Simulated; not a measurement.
## Structures of CuAu3: which is lowest?

Plane-wave DFT with scalar-relativistic PAW potentials, cutoff 420 eV, Γ-centred meshes chosen by cell and gap, Gaussian smearing with energies taken to zero width. Every cell was relaxed (cell and atoms) in a run of its own, within the symmetry of its start. Functional: PBE.

Relaxed structures (starts from databases or built by putting these elements on another compound's sites):
A. Fm-3m, 4 atoms in the computed cell, a = 6.442 Å; sites (symmetry × multiplicity) Cu m-3m × 4, Au -43m × 8 + m-3m × 4; start: built
B. Pm-3m, 4 atoms in the computed cell, a = 4.046 Å; sites (symmetry × multiplicity) Cu m-3m × 1, Au 4/mm.m × 3; start: database
C. Pm-3n, 8 atoms in the computed cell, a = 5.173 Å; sites (symmetry × multiplicity) Cu m-3. × 2, Au -4m.2 × 6; start: built

Q: Rank them by energy. Could pressure change the order?

A:
```csv
structure,group,E − E(lowest) (meV/atom),V (Å³/atom),gap on mesh (eV)
B,Pm-3m,0.0,16.56,0.00
A,Fm-3m,42,16.71,0.00
C,Pm-3n,147,17.30,0.00
```

B is lowest, 42 meV/atom under A. The lowest is also the densest of these, so pressure wouldn't bring one of the others in at first order. Other structures may lie lower than all of these, and vibrations aren't counted.

Spin-orbit coupling is left out, which matters for the bands of heavy elements.

Timing: 3 timed runs behind this (PBE cell relaxation; inputs of 4 to 8 atoms) took 15 to 56 s of wall time each, on one thread of AMD EPYC 9B45 (Zen 5) or Arm Neoverse V1. Launch command: `dft run input.yaml --threads 1 --pin off --max-ram 2560MiB --backend cpu --events-out ev --progress --plain --runs-dir out`. The hosts were shared, and the program was a development build.
